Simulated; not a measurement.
# MgF2: response to strain

MgF2 is deformed so: equal xx and yy strain of -1 %. What stress and forces result, by LAPW, PAW and all-electron datasets made for the crystal?

Program: an electronic-structure code. Level of theory: DFT LDA, scalar-relativistic. These are calculated values, not measurements.

### 1 The system as given

It takes space group P4_2/mnm (No. 136, tetragonal). Conventional cell: a = 4.621 Å, b = 4.621 Å, c = 3.016 Å, α = 90.00°, β = 90.00°, γ = 90.00°. Around Mg (site symmetry mmm) lie 6 F at 1.98 Å. F (site symmetry m2m) has 3 Mg at 1.98 Å as nearest neighbours.

Coordinates:

```cif
data_structure
_symmetry_space_group_name_H-M 'P4_2/mnm'
_symmetry_Int_Tables_number 136
_cell_length_a 4.6213
_cell_length_b 4.6213
_cell_length_c 3.0159
_cell_angle_alpha 90.000
_cell_angle_beta 90.000
_cell_angle_gamma 90.000
_cell_volume 64.41
loop_
_atom_site_label
_atom_site_type_symbol
_atom_site_symmetry_multiplicity
_atom_site_Wyckoff_symbol
_atom_site_fract_x
_atom_site_fract_y
_atom_site_fract_z
_atom_site_occupancy
Mg1 Mg 2 a 0.00000 0.00000 0.00000 1
F1 F 4 f 0.30280 0.30280 0.00000 1
```

The file gives the conventional cell by its symmetry; the runs use the cell typed in the input.

Atoms are numbered in the order of the input: Mg1, Mg2, F3, F4, F5, F6.

### 2 The deformed structure

Space group P4_2/mnm before, P4_2/mnm after.

### 3 Full-potential LAPW

File input.yaml:

```yaml
crystal:
  lattice:
    - [4.575087, 0.0, 0.0]
    - [0.0, 4.575087, 0.0]
    - [0.0, 0.0, 3.0159]
  atoms:
    - { symbol: Mg, position: [0.0, 0.0, 0.0] }
    - { symbol: Mg, position: [0.5, 0.5, 0.5] }
    - { symbol: F, position: [0.3028, 0.3028, 0.0] }
    - { symbol: F, position: [0.1972, 0.8028, 0.5] }
    - { symbol: F, position: [0.6972, 0.6972, 0.0] }
    - { symbol: F, position: [0.8028, 0.1972, 0.5] }
kpoints:
  mp_grid: { grid: [5, 5, 7] }
  band_path:
    path:
      - [0.0, 0.0, 0.0]
      - [0.0, 0.5, 0.0]
      - [0.5, 0.5, 0.0]
      - [0.0, 0.0, 0.0]
      - [0.0, 0.0, 0.5]
      - [0.0, 0.5, 0.5]
      - [0.5, 0.5, 0.5]
      - [0.0, 0.0, 0.5]
      - [0.0, 0.5, 0.0]
    npoints: 5
scf:
  occupations: { method: fermi_dirac, width: 0.02 }
hamiltonian:
  xc: lda
  pseudopotentials: { kind: all_electron, lapw: { basis_error: 0.001 } }
output:
  forces: true
  stress: true
  eigenvalues: true
```

Command:

```sh
dft run input.yaml --threads 2 --pin off --max-ram 8192MiB --backend cpu --events-out ev --progress --plain --runs-dir out
```

The program printed:

```text
LAPW: plane waves up to 9.939 Å⁻¹, error target 1.0e-3 eV per atom; small_component_spin mean_spin; F in spheres of 0.967 Å, 7 of its electrons in bands, Dirac shells []; Mg in spheres of 0.992 Å, 10 of its electrons in bands, Dirac shells []
Engine: dft
Pseudopotentials: kind: all_electron
Pseudopotential: Mg, LAPW, valence charge 10, Koelling and Harmon's equation, gaussian nucleus
Pseudopotential: F, LAPW, valence charge 7, Koelling and Harmon's equation, gaussian nucleus
Functional definition: SPW92
  exchange = slater_x
  correlation = pw_c
Crystal: 6 atoms, lattice volume = 63.127 Å³
Basis set: ecut = 376.3386726736445 eV, 1049 PW (Γ), exchange–correlation at level 2
Bands: 30, of which v1, the nominal top of the filled ones, is band 24 counted from 1 (23 counted from 0)
Symmetry: 16 space group operations
Space group: P42/mnm (ITA 136), of the structure as read, at distance tolerance 4.0e-5 Å
k-points: 24 of 175
Non-local potential: Mg, projectors of the file, none
Non-local potential: F, projectors of the file, none
Initial density: superposition of atomic densities (chi_scale 0.1, normalization cell, long waves kept (reshape's long-wave potential 0.00 eV rms))
Initial wavefunctions: plane waves of lowest kinetic energy (no species holds an atomic orbital)
Functional: x = slater, c = lda
iter 1 solved again at ethr=6.18e-3 eV; its pass at ethr=1.00e-1 eV (dr2=2.97e0 eV) is discarded
SCF iter   1: F=—  HF=-21688.333195 eV  |F-HF|=—  |Δ(HF+E_count)|=         —  Δρ=7.05e-2  dr2=2.96e0  ethr=6.18e-3  ⟨swp⟩=2.1  Hψ=4750  notcnv=0
preconditioner: auto → Resta (q_TF=auto, 2.607 Å⁻¹)  ε∞=2.6  [insulator: Δε(μ)=8.747 eV  Ē_g=21.005 eV  σ=0.020 eV  W_gap=1.00  n_scr=18 (ndim 8)  ℏωp=26.4 eV  f_vac=0.000  D(μ)=0.00/eV (n_scr^D=0)  ε∞_Penn≈2.6]
iter 2 solved again at ethr=3.27e-4 eV; its pass at ethr=6.18e-3 eV (dr2=1.57e-1 eV) is discarded
SCF iter   2: F=—  HF=-21686.038724 eV  |F-HF|=—  |Δ(HF+E_count)|=    2.29e0  Δρ=1.64e-2  dr2=1.56e-1  ethr=3.27e-4  ⟨swp⟩=2.1  Hψ=3869  notcnv=0
SCF iter   3: F=—  HF=-21685.881187 eV  |F-HF|=—  |Δ(HF+E_count)|=   1.58e-1  Δρ=1.71e-2  dr2=1.93e-1  ethr=3.26e-4  ⟨swp⟩=2.7  Hψ=2191  notcnv=0
SCF iter   4: F=—  HF=-21685.849156 eV  |F-HF|=—  |Δ(HF+E_count)|=   3.20e-2  Δρ=3.06e-3  dr2=6.18e-3  ethr=3.26e-4  ⟨swp⟩=2.0  Hψ=2160  notcnv=0
SCF iter   5: F=—  HF=-21685.848530 eV  |F-HF|=—  |Δ(HF+E_count)|=   6.26e-4  Δρ=5.47e-4  dr2=2.12e-4  ethr=1.29e-5  ⟨swp⟩=2.0  Hψ=2160  notcnv=0
SCF iter   6: F=—  HF=-21685.848504 eV  |F-HF|=—  |Δ(HF+E_count)|=   2.65e-5  Δρ=8.18e-5  dr2=5.02e-6  ethr=4.41e-7  ⟨swp⟩=2.0  Hψ=2016  notcnv=0
SCF iter   7: F=—  HF=-21685.848503 eV  |F-HF|=—  |Δ(HF+E_count)|=   3.75e-7  Δρ=1.83e-5  dr2=2.13e-7  ethr=1.05e-8  ⟨swp⟩=2.0  Hψ=2016  notcnv=0
SCF iter   8: F=-21685.848503 eV  HF=-21685.848503 eV  |F-HF|=1.89e-10  |Δ(HF+E_count)|=   9.89e-8  Δρ=1.75e-6  dr2=3.09e-9  ethr=4.45e-10  ⟨swp⟩=2.1  Hψ=2018  notcnv=0
SCF 1 converged in 8 iterations: F = -21685.848503 eV  dr2 = 3.09e-9
NSCF: frozen V_eff on 41 k-points
SCF converged after 8 iterations
Free energy (F): -21685.848503 eV
Harris-Foulkes:  -21685.848503 eV  (|F-HF|=1.89e-10)
Internal energy: -21685.848503 eV  (E = F + TS)
E sigma→0 (E₀):  -21685.848503 eV
Fermi energy:    5.700097 eV
--- Per-component energies (eV) ---
  E_band       = -821.844592
  E_kinetic    = 21659.109951
  E_xc         = -1928.203706
  E_electrostatic = -41416.754749  (all electrons and nuclei)
  E_smearing   = -0.000000  (= −TS)
  E_closure    = 0.000000  (closes the sum)
  E_atoms      = -21651.222390  (free atoms, spherical and without spin; not in F)
  Σ components = -21685.848503   (vs F -21685.848503, Δ=0.00e0)
  Basis errors (estimates in eV, not in F): energy 4.4e-4 per atom: plane waves 3.9e-4 (2.4e-4 summed), levels above the bands 3.1e-255, relativity 6.4e-9, radial functions 4.1e-5, core shells 9.9e-7; eigenvalues (radial functions only) 5.0e-6; not estimated: angular momenta, meshes, grids; target (lapw.basis_error) 1.0e-3; muffin-tin radii F 0.967 Å, Mg 0.992 Å
--- Forces (eV/Å), atoms counted from 1 ---
  atom   1  Mg     0.00000000    -0.00000000     0.00000000
  atom   2  Mg     0.00000000     0.00000000     0.00000000
  atom   3  F      0.01452163     0.01452163     0.00000000
  atom   4  F     -0.01452163     0.01452163     0.00000000
  atom   5  F     -0.01452163    -0.01452163     0.00000000
  atom   6  F      0.01452163    -0.01452163     0.00000000
  max |Σ_I F_I| component: 0.00e0 eV/Å
--- Stress (GPa, compression-positive) ---
       -1.034796       0.000000       0.000000
        0.000000      -1.034796       0.000000
        0.000000       0.000000      -0.775399
  P = ⅓ Tr σ = -0.9483 GPa (-9.483 kbar)
--- Band table (eV; the first three rows and the last of 24) ---
  k-point 0: bands = ["-67.6161", "-67.6148", "-35.0703", "-35.0703", "-35.0444", "-35.0444", "-35.0427", "-35.0382", "-18.3237", "-17.3740", "-17.3740", "-17.3012", "-2.1064", "-0.5329", "-0.0238", "-0.0238", "0.2032", "0.2239", "0.9116", "0.9116", "1.4552", "1.8644", "1.8644", "2.1954", "9.2041", "14.2767", "14.2767", "15.6997", "16.4637", "18.0112"]
  k-point 1: bands = ["-67.6155", "-67.6143", "-35.0674", "-35.0674", "-35.0528", "-35.0489", "-35.0442", "-35.0442", "-18.2375", "-17.3611", "-17.3611", "-17.3099", "-1.9697", "-0.3844", "-0.0065", "0.0398", "0.0398", "0.1483", "0.7251", "0.7251", "1.0533", "1.7903", "1.7903", "2.0876", "9.8206", "14.7413", "14.7413", "15.9731", "16.4957", "17.9794"]
  k-point 2: bands = ["-67.6140", "-67.6132", "-35.0755", "-35.0729", "-35.0604", "-35.0604", "-35.0443", "-35.0443", "-18.0117", "-17.3599", "-17.3319", "-17.3319", "-1.6077", "-0.3979", "-0.1413", "0.0300", "0.0774", "0.0774", "0.2920", "0.4806", "0.4806", "1.5851", "1.5851", "1.7626", "11.2918", "15.8278", "15.8278", "15.9628", "16.6379", "17.9406"]
  k-point 23: bands = ["-67.6126", "-67.6126", "-35.0934", "-35.0928", "-35.0537", "-35.0533", "-35.0459", "-35.0456", "-17.5707", "-17.5411", "-17.3644", "-17.3559", "-1.7033", "-1.6406", "-0.9517", "-0.9390", "0.3070", "0.6227", "0.7176", "0.9520", "1.4455", "1.5084", "1.6308", "1.6682", "14.5455", "15.2645", "15.4267", "15.8472", "16.8985", "16.9288"]
```

It took 15 s on 2 threads of Arm Neoverse V2, shared host; peak memory 0.4 GiB.

Result: pressure -0.95 GPa; gap 7.01 eV, direct at Γ; largest force 0.021 eV/Å.

### 4 PAW on the default files

File input.yaml:

```yaml
crystal:
  lattice:
    - [4.575087, 0.0, 0.0]
    - [0.0, 4.575087, 0.0]
    - [0.0, 0.0, 3.0159]
  atoms:
    - { symbol: Mg, position: [0.0, 0.0, 0.0] }
    - { symbol: Mg, position: [0.5, 0.5, 0.5] }
    - { symbol: F, position: [0.3028, 0.3028, 0.0] }
    - { symbol: F, position: [0.1972, 0.8028, 0.5] }
    - { symbol: F, position: [0.6972, 0.6972, 0.0] }
    - { symbol: F, position: [0.8028, 0.1972, 0.5] }
kpoints:
  mp_grid: { grid: [5, 5, 7] }
scf:
  occupations: { method: fermi_dirac, width: 0.02 }
hamiltonian:
  xc: lda
  pseudopotentials: { kind: paw }
output:
  forces: true
  stress: true
  eigenvalues: true
  efg: { contact_densities: true }
```

Command:

```sh
dft run input.yaml --threads 2 --pin off --max-ram 8192MiB --backend cpu --events-out ev --progress --plain --runs-dir out
```

The program printed:

```text
[... 1 set-up line as earlier in the session ...]
Pseudopotentials: kind: paw
Pseudopotential: Mg, paw, valence charge 10, recommended cutoff 420 eV (normal)
Pseudopotential: F, paw, valence charge 7, recommended cutoff 420 eV (normal)
[... 3 set-up lines as earlier in the session ...]
Crystal: 6 atoms, lattice volume = 63.127 Å³
Basis set: ecut = 420 eV, 1219 PW (Γ)
Bands: 30, of which v1, the nominal top of the filled ones, is band 24 counted from 1 (23 counted from 0)
[... 2 set-up lines as earlier in the session ...]
k-points: 24 of 175
Non-local potential: Mg, projectors of the file, l = 0: 3, l = 1: 2, l = 2: 1
Non-local potential: F, projectors of the file, l = 0: 2, l = 1: 2, l = 2: 1
PAW form: soft (Blöchl's): semilocal exchange-correlation on the pseudo side does not see the compensation charge
PAW frozen core: Mg, regenerated for the run's functional, and the local potential with it (the file was generated under x = pbe(κ = 0.804, μ = 0.2195149727645171), c = pbe(β = 0.06672455060314922))
PAW frozen core: F, regenerated for the run's functional, and the local potential with it (the file was generated under x = pbe(κ = 0.804, μ = 0.2195149727645171), c = pbe(β = 0.06672455060314922))
PAW one-centre angular grid: Mg, 110 points (default); XC on 64 Gauss nodes
PAW one-centre angular grid: F, 110 points (default); XC on 64 Gauss nodes
Initial density: superposition of atomic densities (neutral atoms: chi_scale 0, normalization atom), corrected by the library's trained network
Initial wavefunctions: pseudopotential atomic-orbital guess
[... 1 set-up line as earlier in the session ...]
SCF iter   1: F=—  HF=-6988.754711 eV  |F-HF|=—  |Δ(HF+E_count)|=         —  Δρ=2.18e-2  dr2=2.02e-1  ethr=1.77e-3  ⟨swp⟩=6.1  Hψ=3345  notcnv=0
preconditioner: auto → Resta (q_TF=auto, 2.607 Å⁻¹)  ε∞=2.9  [insulator: Δε(μ)=6.772 eV  Ē_g=19.411 eV  σ=0.020 eV  W_gap=1.00  n_scr=18 (ndim 8)  ℏωp=26.4 eV  f_vac=0.080  D(μ)=0.00/eV (n_scr^D=0)  ε∞_Penn≈2.9]
SCF iter   2: F=—  HF=-6988.685554 eV  |F-HF|=—  |Δ(HF+E_count)|=   6.92e-2  Δρ=5.02e-3  dr2=4.66e-3  ethr=4.20e-4  ⟨swp⟩=2.1  Hψ=1292  notcnv=0  defer=40
SCF iter   3: F=—  HF=-6988.683252 eV  |F-HF|=—  |Δ(HF+E_count)|=   2.30e-3  Δρ=2.15e-3  dr2=1.47e-3  ethr=9.70e-6  ⟨swp⟩=2.0  Hψ=1360  notcnv=0  defer=16
automatic band count: iteration 3 solves 29 bands in place of 30: the levels show a gap, and the empty bands left out lie too high to hold charge; the band table lists the bands solved (type scf.n_extra_bands for more)
SCF iter   4: F=—  HF=-6988.682744 eV  |F-HF|=—  |Δ(HF+E_count)|=   5.09e-4  Δρ=3.44e-4  dr2=4.12e-5  ethr=3.06e-6  ⟨swp⟩=2.8  Hψ=1269  notcnv=0  defer=16
SCF iter   5: F=—  HF=-6988.682738 eV  |F-HF|=—  |Δ(HF+E_count)|=   5.57e-6  Δρ=4.36e-5  dr2=4.23e-7  ethr=8.58e-8  ⟨swp⟩=2.3  Hψ=1256  notcnv=0  defer=16
SCF iter   6: F=-6988.682738 eV  HF=-6988.682738 eV  |F-HF|=5.82e-8  |Δ(HF+E_count)|=   1.91e-7  Δρ=9.77e-6  dr2=2.82e-8  ethr=2.08e-10  ⟨swp⟩=7.1  Hψ=2895  notcnv=0
SCF 1 converged in 6 iterations: F = -6988.682738 eV  dr2 = 2.82e-8
SCF converged after 6 iterations
Free energy (F): -6988.682738 eV
Harris-Foulkes:  -6988.682738 eV  (|F-HF|=5.82e-8)
Internal energy: -6988.682738 eV  (E = F + TS)
E sigma→0 (E₀):  -6988.682738 eV
Fermi energy:    5.875217 eV
--- Per-component energies (eV) ---
  E_band       = -814.124660
  E_kinetic    = 982.137701
  E_local      = -5242.339769  (includes V_loc(G=0)·N_el)
  E_nonlocal   = 494.907697
  E_hartree    = 1879.751901
  E_xc         = -372.813518
  E_vxc        = -483.042709  (∫ρ·V_xc dr)
  E_paw        = -1293.250697  (= ΣΔE_a)
  E_vpaw       = -325.291856  (= ΣTr[D̂ρ^β])
  E_aug_tail   = 0.007950  (compensation charges beyond the density's cutoff)
  E_ewald      = -3437.837968
  E_core_change = 0.753966  (= ΣΔE_core)
  E_smearing   = -0.000000  (= −TS)
  E_closure    = 0.000000  (closes the sum)
  Σ components = -6988.682738   (vs F -6988.682738, Δ=0.00e0)
--- Forces (eV/Å), atoms counted from 1 ---
  atom   1  Mg     0.00000000    -0.00000000     0.00000000
  atom   2  Mg     0.00000000     0.00000000     0.00000000
  atom   3  F      0.01589803     0.01589803     0.00000000
  atom   4  F     -0.01589803     0.01589803     0.00000000
  atom   5  F     -0.01589803    -0.01589803     0.00000000
  atom   6  F      0.01589803    -0.01589803     0.00000000
  max |Σ_I F_I| component: 6.94e-18 eV/Å
--- Stress (GPa, compression-positive) ---
       -1.163966       0.000000       0.000000
        0.000000      -1.163966       0.000000
        0.000000       0.000000      -0.948655
  P = ⅓ Tr σ = -1.0922 GPa (-10.922 kbar)
--- PAW observables at the nuclei: V_zz in 10²¹ V/m², potentials from the cell's mean, atoms counted from 1 ---
  atom   1  Mg V_zz =    +0.678099   η = 0.1258   by run symmetry: allowed
            electrostatic potential = -1100.207573 V   contact ρ = 7712.626858 e/Å³
  atom   2  Mg V_zz =    +0.678099   η = 0.1258   by run symmetry: allowed
            electrostatic potential = -1100.207573 V   contact ρ = 7712.626858 e/Å³
  atom   3  F  V_zz =    -4.782681   η = 0.3279   by run symmetry: allowed
            electrostatic potential = -735.814446 V   contact ρ = 3083.091753 e/Å³
  atom   4  F  V_zz =    -4.782681   η = 0.3279   by run symmetry: allowed
            electrostatic potential = -735.814446 V   contact ρ = 3083.091753 e/Å³
  atom   5  F  V_zz =    -4.782681   η = 0.3279   by run symmetry: allowed
            electrostatic potential = -735.814446 V   contact ρ = 3083.091753 e/Å³
  atom   6  F  V_zz =    -4.782681   η = 0.3279   by run symmetry: allowed
            electrostatic potential = -735.814446 V   contact ρ = 3083.091753 e/Å³
--- Band table (eV; the first three rows and the last of 24) ---
  k-point 0: bands = ["-67.4598", "-67.4586", "-34.9218", "-34.9218", "-34.8948", "-34.8948", "-34.8926", "-34.8882", "-18.1617", "-17.2068", "-17.2068", "-17.1349", "-1.9414", "-0.3639", "0.1416", "0.1416", "0.3680", "0.3878", "1.0772", "1.0772", "1.6193", "2.0290", "2.0290", "2.3621", "9.3877", "14.4512", "14.4512", "15.8629", "16.6297"]
  k-point 1: bands = ["-67.4592", "-67.4581", "-34.9189", "-34.9189", "-34.9027", "-34.8988", "-34.8947", "-34.8947", "-18.0748", "-17.1940", "-17.1940", "-17.1434", "-1.8046", "-0.2154", "0.1592", "0.2055", "0.2055", "0.3122", "0.8905", "0.8905", "1.2178", "1.9548", "1.9548", "2.2544", "10.0024", "14.9144", "14.9144", "16.1356", "16.6620"]
  k-point 2: bands = ["-67.4578", "-67.4570", "-34.9253", "-34.9227", "-34.9120", "-34.9120", "-34.8947", "-34.8947", "-17.8476", "-17.1929", "-17.1649", "-17.1649", "-1.4432", "-0.2322", "0.0226", "0.1980", "0.2432", "0.2432", "0.4580", "0.6450", "0.6450", "1.7502", "1.7502", "1.9293", "11.4699", "15.9970", "15.9970", "16.1267", "16.8039"]
  k-point 23: bands = ["-67.4564", "-67.4564", "-34.9431", "-34.9425", "-34.9055", "-34.9052", "-34.8960", "-34.8957", "-17.4042", "-17.3745", "-17.1976", "-17.1890", "-1.5380", "-1.4751", "-0.7848", "-0.7720", "0.4710", "0.7870", "0.8816", "1.1161", "1.6122", "1.6754", "1.7967", "1.8343", "14.7186", "15.4378", "15.5976", "16.0138", "17.0616"]
```

Run time: 1.4 s. Hardware: 2 threads of Arm Neoverse V2, shared host; peak memory 0.33 GiB.

In short: pressure -1.09 GPa; gap on the k mesh 7.03 eV (an odd mesh misses the zone boundary); largest force 0.022 eV/Å; Vzz Mg1 0.68 (η = 0.13), F3 -4.78 (η = 0.33) (10²¹ V/m²).

(Part 1 of 2 ends here.)
